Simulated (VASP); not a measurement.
Crystal: SnS.

```
Sn S
1.0
     0.00000    3.26514    3.26514
     3.26514    0.00000    3.26514
     3.26514    3.26514    0.00000
Sn S
1 1
Direct
  0.00000 0.00000 0.00000
  0.25000 0.25000 0.25000
```

Measurements of this composition are mostly on another form, of space group No. 62.

- Program: VASP 6.6.1
- Task: single point
- Functional: PBE
- Potentials or basis: VASP PAW PBE potentials, release 64 (Sn_d, S)
- Cutoff: 520 eV
- k mesh: 7 × 7 × 7
- Occupations: fermi-dirac, width 0.05 eV
- Spin: no spin polarisation

On this cell: pressure -0.1 GPa; largest force zero by symmetry; band gap on the k mesh 0.40 eV, indirect (least direct gap 0.81 eV).

The same run follows on a disturbed copy (atoms moved at random, drawn with an rms of 0.05 Å):

```xyz
2
Lattice="0.0000 3.2651 3.2651 3.2651 0.0000 3.2651 3.2651 3.2651 0.0000" Properties=species:S:1:pos:R:3 pbc="T T T"
Sn    0.0047   -0.0238   -0.0173
S     1.6272    1.6737    1.6638
```

Q: What changes?

A: The energy moves by +3.4 meV/atom; pressure -0.1 GPa; largest force 0.167 eV/Å; band gap on the k mesh 0.35 eV, indirect (least direct gap 0.80 eV).

Forces on the atoms (eV/Å):
```
Sn  -0.029  0.131  0.099
S    0.029 -0.131 -0.099
```

Stress tensor (GPa, compression positive):
```
-0.05 -0.26 -0.35
-0.26 -0.06  0.05
-0.35  0.05 -0.06
```

Caveats: spin-orbit coupling is left out, which moves the levels of the heavy elements; an odd mesh through Γ misses points on the zone boundary, where band edges often lie.

Run times: of two timed runs behind this (PBE single point; inputs of 2 atoms), the shorter took 35 s of wall time and the longer 3.4 min, on one MPI rank of AMD EPYC 7R43 (Zen 3). Launch command: `mpirun -np 1 vasp_std > vasp.out`. The hosts were shared with other jobs, which can slow a run.
